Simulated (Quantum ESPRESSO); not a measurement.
Set up this calculation in Quantum ESPRESSO 7.5, as the native input.

- Task: band structure
- Functional: r2SCAN
- Potentials or basis: SG15 PBE 1.2
- Cutoff: 1197 eV
- Density cutoff: 4789 eV
- k mesh: 6 × 6 × 3
- Occupations: fermi-dirac, width 0.05 eV
- Spin: no spin polarisation
- Symmetry: off
- Mixing beta: 0.5
- Most SCF iterations: 120
- SCF threshold: 1e-08 Ry

BiClO:

```
Bi Cl O
1.0
     3.88551    0.00000    0.00000
     0.00000    3.88551    0.00000
     0.00000    0.00000    7.34890
Bi Cl O
2 2 2
Direct
  0.00000 0.50000 0.67096
  0.50000 0.00000 0.32904
  0.50000 0.00000 0.85280
  0.00000 0.50000 0.14720
  0.50000 0.50000 0.50000
  0.00000 0.00000 0.50000
```

One way to write it, as run:

pw.in

```
&CONTROL
  calculation = 'scf'
  prefix = 'pwscf'
  outdir = './tmp'
  pseudo_dir = './pseudo'
  tprnfor = .true.
  tstress = .true.
  disk_io = 'low'
/
&SYSTEM
  ibrav = 0
  celldm(1) = 8
  nat = 6
  ntyp = 3
  ecutwfc = 88
  nbnd = 38
  input_dft = 'r2scan'
  occupations = 'smearing'
  smearing = 'fd'
  degauss = 0.00367493
  nosym = .true.
/
&ELECTRONS
  conv_thr = 1d-08
  electron_maxstep = 120
  mixing_beta = 0.5
/
ATOMIC_SPECIES
Bi   208.9804 Bi_ONCV_PBE-1.2.upf
Cl    35.4500 Cl_ONCV_PBE-1.2.upf
O     15.9990 O_ONCV_PBE-1.2.upf
CELL_PARAMETERS alat
  0.9178187193118   0.0000000000000   0.0000000000000
  0.0000000000000   0.9178187193118   0.0000000000000
  0.0000000000000   0.0000000000000   1.7359260396578
ATOMIC_POSITIONS crystal
Bi     0.0000000000    0.5000000000    0.6709600000
Bi     0.5000000000    0.0000000000    0.3290400000
Cl     0.5000000000    0.0000000000    0.8528000000
Cl     0.0000000000    0.5000000000    0.1472000000
O      0.5000000000    0.5000000000    0.5000000000
O      0.0000000000    0.0000000000    0.5000000000
K_POINTS automatic
6 6 3 0 0 0
```

bands.in

```
&CONTROL
  calculation = 'bands'
  prefix = 'pwscf'
  outdir = './tmp'
  pseudo_dir = './pseudo'
  disk_io = 'low'
  verbosity = 'high'
/
&SYSTEM
  ibrav = 0
  celldm(1) = 8
  nat = 6
  ntyp = 3
  ecutwfc = 88
  nbnd = 38
  input_dft = 'r2scan'
  occupations = 'smearing'
  smearing = 'fd'
  degauss = 0.00367493
  nosym = .true.
/
&ELECTRONS
  conv_thr = 1d-08
  electron_maxstep = 120
  mixing_beta = 0.5
  diago_full_acc = .true.
  startingwfc = 'random'
/
ATOMIC_SPECIES
Bi   208.9804 Bi_ONCV_PBE-1.2.upf
Cl    35.4500 Cl_ONCV_PBE-1.2.upf
O     15.9990 O_ONCV_PBE-1.2.upf
CELL_PARAMETERS alat
  0.9178187193118   0.0000000000000   0.0000000000000
  0.0000000000000   0.9178187193118   0.0000000000000
  0.0000000000000   0.0000000000000   1.7359260396578
ATOMIC_POSITIONS crystal
Bi     0.0000000000    0.5000000000    0.6709600000
Bi     0.5000000000    0.0000000000    0.3290400000
Cl     0.5000000000    0.0000000000    0.8528000000
Cl     0.0000000000    0.5000000000    0.1472000000
O      0.5000000000    0.5000000000    0.5000000000
O      0.0000000000    0.0000000000    0.5000000000
K_POINTS crystal
60
 0.0000000000  0.0000000000  0.0000000000 1
 0.0000000000  0.0833333333  0.0000000000 1
 0.0000000000  0.1666666667  0.0000000000 1
 0.0000000000  0.2500000000  0.0000000000 1
 0.0000000000  0.3333333333  0.0000000000 1
 0.0000000000  0.4166666667  0.0000000000 1
 0.0000000000  0.5000000000  0.0000000000 1
 0.0833333333  0.5000000000  0.0000000000 1
 0.1666666667  0.5000000000  0.0000000000 1
 0.2500000000  0.5000000000  0.0000000000 1
 0.3333333333  0.5000000000  0.0000000000 1
 0.4166666667  0.5000000000  0.0000000000 1
 0.5000000000  0.5000000000  0.0000000000 1
 0.4500000000  0.4500000000  0.0000000000 1
 0.4000000000  0.4000000000  0.0000000000 1
 0.3500000000  0.3500000000  0.0000000000 1
 0.3000000000  0.3000000000  0.0000000000 1
 0.2500000000  0.2500000000  0.0000000000 1
 0.2000000000  0.2000000000  0.0000000000 1
 0.1500000000  0.1500000000  0.0000000000 1
 0.1000000000  0.1000000000  0.0000000000 1
 0.0500000000  0.0500000000  0.0000000000 1
 0.0000000000  0.0000000000  0.0000000000 1
 0.0000000000  0.0000000000  0.1666666667 1
 0.0000000000  0.0000000000  0.3333333333 1
 0.0000000000  0.0000000000  0.5000000000 1
 0.0000000000  0.0714285714  0.5000000000 1
 0.0000000000  0.1428571429  0.5000000000 1
 0.0000000000  0.2142857143  0.5000000000 1
 0.0000000000  0.2857142857  0.5000000000 1
 0.0000000000  0.3571428571  0.5000000000 1
 0.0000000000  0.4285714286  0.5000000000 1
 0.0000000000  0.5000000000  0.5000000000 1
 0.0714285714  0.5000000000  0.5000000000 1
 0.1428571429  0.5000000000  0.5000000000 1
 0.2142857143  0.5000000000  0.5000000000 1
 0.2857142857  0.5000000000  0.5000000000 1
 0.3571428571  0.5000000000  0.5000000000 1
 0.4285714286  0.5000000000  0.5000000000 1
 0.5000000000  0.5000000000  0.5000000000 1
 0.4545454545  0.4545454545  0.5000000000 1
 0.4090909091  0.4090909091  0.5000000000 1
 0.3636363636  0.3636363636  0.5000000000 1
 0.3181818182  0.3181818182  0.5000000000 1
 0.2727272727  0.2727272727  0.5000000000 1
 0.2272727273  0.2272727273  0.5000000000 1
 0.1818181818  0.1818181818  0.5000000000 1
 0.1363636364  0.1363636364  0.5000000000 1
 0.0909090909  0.0909090909  0.5000000000 1
 0.0454545455  0.0454545455  0.5000000000 1
 0.0000000000  0.0000000000  0.5000000000 1
 0.0000000000  0.5000000000  0.0000000000 1
 0.0000000000  0.5000000000  0.1250000000 1
 0.0000000000  0.5000000000  0.2500000000 1
 0.0000000000  0.5000000000  0.3750000000 1
 0.0000000000  0.5000000000  0.5000000000 1
 0.5000000000  0.5000000000  0.0000000000 1
 0.5000000000  0.5000000000  0.1666666667 1
 0.5000000000  0.5000000000  0.3333333333 1
 0.5000000000  0.5000000000  0.5000000000 1
```

Potentials or basis: SG15 PBE 1.2.

The run is started by

```bash
$ OMP_NUM_THREADS=1 mpirun -n 2 pw.x -nk 2 -in pw.in > pw.out
$ OMP_NUM_THREADS=1 mpirun -n 2 pw.x -nk 2 -in bands.in > bands.out
```

Results of the run:

The pressure is 0.8 GPa. The largest force is 0.040 eV/Å. The band gap on the k mesh is 3.15 eV, indirect (least direct gap 3.48 eV) and the band gap along the path is 2.98 eV, indirect (least direct gap 3.32 eV).

Caveat: the potentials were made for another functional, which shifts forces and pressure; this potential file gives levels or pressures that part from those of other sets; spin-orbit coupling is left out, which as a rule narrows the gap of such compounds by several tenths of an eV; the mesh misses the band edges, which the band path finds closer together.

It took 7.4 min on 2 MPI ranks on AMD EPYC 9R45 96-Core Processor (Zen 5) (shared host), peak memory 0.7 GiB a rank.
